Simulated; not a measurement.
**LiCuO2 under changes of volume**

One of the cells (9.235 Å³/atom); the others are scaled copies at fixed shape and fractional positions:

```xyz
4
Lattice="2.8529 -1.3486 0.0000 2.8529 1.3486 0.0000 -2.7086 0.0000 4.8005" Properties=species:S:1:pos:R:3 pbc="T T T"
Cu    0.0000    0.0000    0.0000
O     2.5995    0.0000    1.2104
O     0.3977    0.0000    3.5901
Li   -1.3543    0.0000    2.4002
```

The cell comes from a database or a generator and needn't be the stable form of this composition.

* Program: an electronic-structure code
* Functional: PBE
* Potentials or basis: built-in PAW
* Cutoff: 420 eV (not typed: the program's choice for these potentials)
* k mesh: 11 × 11 × 6
* Occupations: fermi-dirac, width 0.05 eV
* Spin: no spin polarisation

```tsv
volume (Å³/atom)	energy over the lowest point (meV/atom)	pressure (GPa)	gap on the mesh (eV)	largest force (eV/Å)
8.681	48.39	17.9	0.59	1.059
8.865	30.25	13.6	0.55	0.788
9.050	16.79	9.8	0.50	0.540
9.235	7.54	6.3	0.46	0.314
9.419	2.07	3.2	0.42	0.115
9.604	0.00	0.4	0.39	0.111
9.789	?	?	?	?
```

**Question.** What does the run at 9.789 Å³/atom give?

**Answer.** Energy over the lowest point 1.00 meV/atom; pressure -2.1 GPa; gap on the mesh 0.35 eV; largest force 0.276 eV/Å.

Worked out: A Birch-Murnaghan fit of order 3 (a polynomial in V^(-2/3)) to the other rows has its minimum at 9.64 Å³/atom, just outside them, with B0 = V·E''(V) = 134 GPa and B' = 4.8 at fixed shape and positions, which overstates the stiffness. It gives 0.93 meV/atom at 9.789 Å³/atom, against the run's 1.00, and -dE/dV = -2.0 GPa, against -2.1. A straight line through the other rows of the gap, of slope -2.02 eV per unit of ln V, extrapolates to 0.35 eV, against the run's 0.35.

Energies are extrapolated to zero smearing.

Caveats: odd divisions of the mesh miss points on the zone boundary, where band edges often lie, so the gap on the mesh can be too wide; forces of over 1 eV/Å show positions far from the minimum, so gaps and moduli don't describe the material at rest (some runs).

A mesh can miss the band edges.

Run times: 7 timed runs behind this (PBE single point; inputs of 4 atoms) needed 3.2 to 4.5 s of wall time each (median 3.6 s), on 2 threads of AMD EPYC 7B13 (Zen 3). Launch command: `dft run input.yaml --threads 2 --pin off --max-ram 5120MiB --backend cpu --events-out ev --progress --plain --runs-dir out`. The hosts were shared, so the times are rough. The program was a development build.
